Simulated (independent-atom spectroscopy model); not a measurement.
YHO₂: neutron scattering length density

Material: YHO₂, density 4.597 g/cm³ (from a DFT-relaxed cell). Calculated from tabulated bound coherent scattering lengths (real part) and cross sections, with absorption scaled as 1/v; nuclear scattering only.

Wavelength 1.798 Å, hydrogen as the natural mixture.

| Quantity | Value |
| --- | --- |
| Scattering length density | 3.55 × 10⁻⁶ Å⁻² |
| Critical q | 0.0134 Å⁻¹ |
| Absorption coefficient | 0.0366 cm⁻¹ |
| Incoherent coefficient | 1.83 cm⁻¹ |
| N × coherent cross section (no crystal structure) | 0.404 cm⁻¹ |
| 1/e length, absorption and incoherent | 5.37 mm |
| X-ray scattering length density at Cu Kα (rₑNΣf₁, Henke) | 35.7 × 10⁻⁶ Å⁻² |
